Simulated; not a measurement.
**Ca₃V₂O₈, one structure, two calculations**

Cell: a Materials Project structure (computed, not necessarily an observed phase), taken as it stands.

Space group C2/m (No. 12); a = 9.5894, b = 5.5216, c = 7.0414 Å, β = 116.47°.

```csv
site,Wyckoff,site symmetry,x,y,z
Ca1,4i,m,0.8063,0.0000,0.4109
Ca3,2a,2/m,0.0000,0.0000,0.0000
V,4i,m,0.5968,0.0000,0.7880
O6,8j,1,0.4834,0.2556,0.6978
O7,4i,m,0.6843,0.0000,0.0564
O8,4i,m,0.2635,0.0000,0.3028
```

One atom of each set is listed; the run and its k-mesh use a cell of 13 atoms with edges of 5.53, 5.53, 7.04 Å.

First run. Method: Kohn–Sham DFT, PBE, plane waves and PAW, scalar-relativistic, 420 eV cutoff, Γ-centred 5×5×4 k-points, Fermi–Dirac smearing 0.02 eV.

```json
{"site": "Ca1", "V_zz (10²¹ V/m²)": "-6.15", "η": "0.02"}
{"site": "Ca3", "V_zz (10²¹ V/m²)": "-5.17", "η": "0.02"}
{"site": "V", "V_zz (10²¹ V/m²)": "0.43", "η": "0.87"}
{"site": "O6", "V_zz (10²¹ V/m²)": "-1.74", "η": "0.40"}
{"site": "O7", "V_zz (10²¹ V/m²)": "1.00", "η": "0.05"}
{"site": "O8", "V_zz (10²¹ V/m²)": "-1.73", "η": "0.42"}
```

Second run. The same atoms and settings, except that the cutoff is 300 eV.

**Question.** Given the first result, estimate the second.

**Answer.** 

| site | V_zz | η | change of V_zz |
| --- | --- | --- | --- |
| Ca1 | -6.07 | 0.02 | +0.08 |
| Ca3 | -5.17 | 0.02 | 0.00 |
| V | 0.41 | 0.85 | -0.02 |
| O6 | -1.66 | 0.36 | +0.08 |
| O7 | 0.97 | 0.04 | -0.03 |
| O8 | -1.65 | 0.38 | +0.08 |

The largest change of V_zz is on O6, from -1.74 to -1.66. In per cent, |V_zz| changes by -1 to 0 on Ca, -5 to -3 on O (all sites that start above 0.5).

Of two timed runs behind this (inputs of 13 atoms), the shorter took 22 s of wall time and the longer 29 s, on one thread of Arm Neoverse V1. Launch command: `dft run input.yaml --threads 1 --pin off --max-ram 2560MiB --backend cpu --events-out ev --progress --plain --runs-dir out`. The hosts were shared, so the times are rough. The program was a development build.
